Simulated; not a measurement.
**ScCuO2: how the settings move a single-point run**

Aim: see which settings change the result for ScCuO2, by how much, and at what cost.

Method: reference: DFT, LDA, all-electron PAW with datasets made for the crystal, scalar-relativistic.

2 further runs of the same task are left out: 2 that didn't finish. Runs told in other sessions of the task aren't counted.

### 1 The structure to begin with

It takes space group R-3m (No. 166, trigonal). Conventional cell: a = 3.223 Å, b = 3.223 Å, c = 17.069 Å, α = 90.00°, β = 90.00°, γ = 120.00°. Sc (site symmetry -3m) has 6 O at 2.12 Å in its first shell of neighbours. Cu (site symmetry -3m) has 2 O at 1.82 Å in its first shell of neighbours. Around O (site symmetry 3m) lie 1 Cu at 1.82 Å and 3 Sc at 2.12 Å.

Structure file:

```
CELL_PARAMETERS angstrom
1.61160 0.93046 5.68958
-1.61160 0.93046 5.68958
0.00000 -1.86092 5.68958
ATOMIC_POSITIONS crystal
Sc 0.50000 0.50000 0.50000
Cu 0.00000 0.00000 0.00000
O 0.89317 0.89317 0.89317
O 0.10683 0.10683 0.10683
```

### 2 The reference run

input.yaml reads:

```yaml
crystal:
  lattice:
    - [1.6116049389, 0.9304605453, 5.6895761983]
    - [-1.6116049389, 0.9304605453, 5.6895761983]
    - [0.0, -1.8609210906, 5.6895761983]
  atoms:
    - { symbol: Sc, position: [0.5, 0.5, 0.5] }
    - { symbol: Cu, position: [0.0, 0.0, 0.0] }
    - { symbol: O, position: [0.89317, 0.89317, 0.89317] }
    - { symbol: O, position: [0.10683, 0.10683, 0.10683] }
kpoints:
  mp_grid: { grid: [7, 7, 7] }
scf:
  occupations: { method: fermi_dirac, width: 0.03 }
hamiltonian:
  xc: lda
  pseudopotentials: { kind: all_electron, datasets: crystal }
output:
  forces: true
  stress: true
  eigenvalues: true
  efg: { contact_densities: true }
```

On the command line:

```
$ dft run input.yaml --threads 1 --pin off --max-ram 3072MiB --backend cpu --events-out ev --progress --plain --runs-dir out
```

### 3 Variant: mixing.algorithm broyden, mixing.beta 0.3, mixing.ndim 4

Edit input.yaml of step 2 so:

```diff
@@ -14,2 +14,3 @@
   occupations: { method: fermi_dirac, width: 0.03 }
+  mixing: { algorithm: broyden, beta: 0.3, ndim: 4 }
 hamiltonian:
```

What does the calculation give? Wanted: for each run, ending; energy change; pressure; gap; force.

As calculated:

```tsv
run	ending	energy change	pressure (GPa)	gap (eV)	force (eV/Å)	cycles	time
reference	converged	0	-8.0	2.29	0.01	11	32 s
1: mixing.algorithm broyden, mixing.beta 0.3, mixing.ndim 4	converged	0.0 meV/atom	-8.0	2.29	0.01	15	32 s
```

Residual by cycle in the longest SCF loop of each run; runs are numbered as in the table. The quantity is the density residual dr2, in eV.

```tsv
cycle	reference	run 1
1	43.9	43.9
2	14.2	7.34
4	0.355	0.589
5	0.667	0.16
6	0.0412	0.0179
7	0.00688	0.0106
9	7.9e-6	2.6e-4
10	4.8e-7	6.7e-5
11	3.3e-9	1.8e-5
12	-	2.3e-6
14	-	2.5e-7
15	-	8.6e-8
```

With the changed mixing the energy agrees within 0.5 meV/atom. Cost: 15 SCF cycles against 11.

The gaps are Kohn-Sham values of a semilocal functional, not quasiparticle or optical gaps. Such gaps usually fall short of the measured ones.

Two timed runs behind this (inputs of 4 atoms) needed 32 s of wall time each, on one thread of Intel Xeon Platinum 8259CL (Skylake/Cascade Lake). The hosts were shared, so the times are rough. The program was a development build.
